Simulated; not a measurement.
The cell is the one relaxed in the Materials Project (mp-1948), not relaxed further here; entries there can be hypothetical.

An input for LaAg: DFT, PBE, all-electron LAPW, scalar-relativistic.

```yaml
crystal:
  lattice:
    - [3.80798897, 0.0, 0.0]
    - [0.0, 3.80798897, 0.0]
    - [0.0, 0.0, 3.81828074]
  atoms:
    - { symbol: La, position: [0.5, 0.5, 0.5] }
    - { symbol: Ag, position: [0.0, 0.0, 0.0] }
kpoints:
  mp_grid: { grid: [10, 10, 10] }
  band_path:
    path:
      - [0.0, 0.0, 0.0]
      - [0.0, 0.5, 0.0]
      - [0.5, 0.5, 0.0]
      - [0.0, 0.0, 0.0]
      - [0.0, 0.0, 0.5]
      - [0.0, 0.5, 0.5]
      - [0.5, 0.5, 0.5]
      - [0.0, 0.0, 0.5]
      - [0.0, 0.5, 0.0]
    npoints: 5
scf:
  occupations: { method: fermi_dirac, width: 0.05 }
hamiltonian:
  xc: pbe
  pseudopotentials: { kind: all_electron, lapw: { basis_error: 0.001 } }
output:
  forces: true
  stress: true
  eigenvalues: true
```

Set-up and iterations as logged by the program (the results part is left out, to be predicted):

```
LAPW: plane waves up to 6.541 Å⁻¹, error target 1.0e-3 eV per atom; small_component_spin mean_spin; Ag in spheres of 1.703 Å, 19 of its electrons in bands, Dirac shells []; La in spheres of 1.598 Å, 29 of its electrons in bands, Dirac shells []
Engine: dft
Pseudopotentials: kind: all_electron
Pseudopotential: La, LAPW, valence charge 29, Koelling and Harmon's equation, gaussian nucleus
Pseudopotential: Ag, LAPW, valence charge 19, Koelling and Harmon's equation, gaussian nucleus
Functional definition: PBE
  parameter kappa = 0.804
  parameter beta = 0.06672455060314922
  exchange = pbe_x(kappa = kappa, mu = beta*pi^2/3)
  correlation = pbe_c(beta = beta)
Crystal: 2 atoms, lattice volume = 55.368 Å³
Basis set: ecut = 163.01851408382888 eV, 251 PW (Γ), exchange–correlation at level 2
Bands: 29, of which v1, the nominal top of the filled ones, is band 24 counted from 1 (23 counted from 0)
Symmetry: 16 space group operations
Space group: P4/mmm (ITA 123), of the structure as read, at distance tolerance 3.8e-5 Å
k-points: 126 of 1000
Non-local potential: La, projectors of the file, none
Non-local potential: Ag, projectors of the file, none
Initial density: superposition of atomic densities (chi_scale 0.1, normalization cell, long waves kept (reshape's long-wave potential 0.00 eV rms))
Initial wavefunctions: plane waves of lowest kinetic energy (no species holds an atomic orbital)
Functional: x = pbe(κ = 0.804, μ = 0.2195149727645171), c = pbe(β = 0.06672455060314922)
iter 1 solved again at ethr=4.51e-4 eV; its pass at ethr=1.00e-1 eV (dr2=2.16e-1 eV) is discarded
SCF iter   1: F=—  HF=-375765.773274 eV  |F-HF|=—  |Δ(HF+E_count)|=         —  Δρ=1.53e-2  dr2=2.17e-1  ethr=4.51e-4  ⟨swp⟩=2.6  Hψ=23583  notcnv=0
SCF iter   2: F=—  HF=-375765.879296 eV  |F-HF|=—  |Δ(HF+E_count)|=   1.06e-1  Δρ=1.58e-2  dr2=3.61e-1  ethr=4.51e-4  ⟨swp⟩=3.0  Hψ=13840  notcnv=0
SCF iter   3: F=—  HF=-375765.057063 eV  |F-HF|=—  |Δ(HF+E_count)|=   8.22e-1  Δρ=7.65e-3  dr2=7.33e-2  ethr=4.51e-4  ⟨swp⟩=3.0  Hψ=13032  notcnv=0
SCF iter   4: F=—  HF=-375765.033184 eV  |F-HF|=—  |Δ(HF+E_count)|=         —  Δρ=3.52e-3  dr2=1.40e-2  ethr=1.53e-4  ⟨swp⟩=2.0  Hψ=12281  notcnv=0
the basis was enlarged: its passes take 101.0 KiB over the memory plan, 1 of 1 planned eigensolver slots
SCF iter   5: F=—  HF=-375765.034993 eV  |F-HF|=—  |Δ(HF+E_count)|=   1.81e-3  Δρ=1.85e-3  dr2=4.66e-3  ethr=2.92e-5  ⟨swp⟩=2.0  Hψ=11919  notcnv=0
iter 6 solved again at ethr=7.15e-7 eV; its pass at ethr=9.71e-6 eV (dr2=3.43e-4 eV) is discarded
SCF iter   6: F=—  HF=-375765.034951 eV  |F-HF|=—  |Δ(HF+E_count)|=   4.27e-5  Δρ=5.00e-4  dr2=3.43e-4  ethr=7.15e-7  ⟨swp⟩=2.0  Hψ=19640  notcnv=0
SCF iter   7: F=—  HF=-375765.034726 eV  |F-HF|=—  |Δ(HF+E_count)|=   2.25e-4  Δρ=5.63e-4  dr2=5.24e-4  ethr=7.14e-7  ⟨swp⟩=3.0  Hψ=12140  notcnv=0
SCF iter   8: F=—  HF=-375765.034364 eV  |F-HF|=—  |Δ(HF+E_count)|=   3.62e-4  Δρ=1.51e-4  dr2=2.73e-5  ethr=7.14e-7  ⟨swp⟩=2.9  Hψ=12060  notcnv=0
SCF iter   9: F=—  HF=-375765.034373 eV  |F-HF|=—  |Δ(HF+E_count)|=   8.67e-6  Δρ=7.28e-5  dr2=7.24e-6  ethr=5.69e-8  ⟨swp⟩=3.0  Hψ=12269  notcnv=0
SCF iter  10: F=—  HF=-375765.034366 eV  |F-HF|=—  |Δ(HF+E_count)|=   6.71e-6  Δρ=2.82e-5  dr2=1.08e-6  ethr=1.51e-8  ⟨swp⟩=2.1  Hψ=11932  notcnv=0
SCF iter  11: F=—  HF=-375765.034365 eV  |F-HF|=—  |Δ(HF+E_count)|=   1.11e-6  Δρ=5.11e-6  dr2=3.02e-8  ethr=2.26e-9  ⟨swp⟩=2.6  Hψ=12019  notcnv=0
SCF iter  12: F=-375765.034365 eV  HF=-375765.034365 eV  |F-HF|=1.08e-8  |Δ(HF+E_count)|=   2.54e-8  Δρ=1.29e-6  dr2=2.19e-9  ethr=6.29e-11  ⟨swp⟩=2.3  Hψ=11961  notcnv=0
```

(1) What pressure will this run report?

(2) Is there a band gap?

Results:

(1) 0.86 GPa (positive in compression).

(2) none: bands cross the Fermi level, a metal.

The run behind this (2 atoms in its input) took 39 s of wall time on one thread (processor not recorded). The program was a development build.
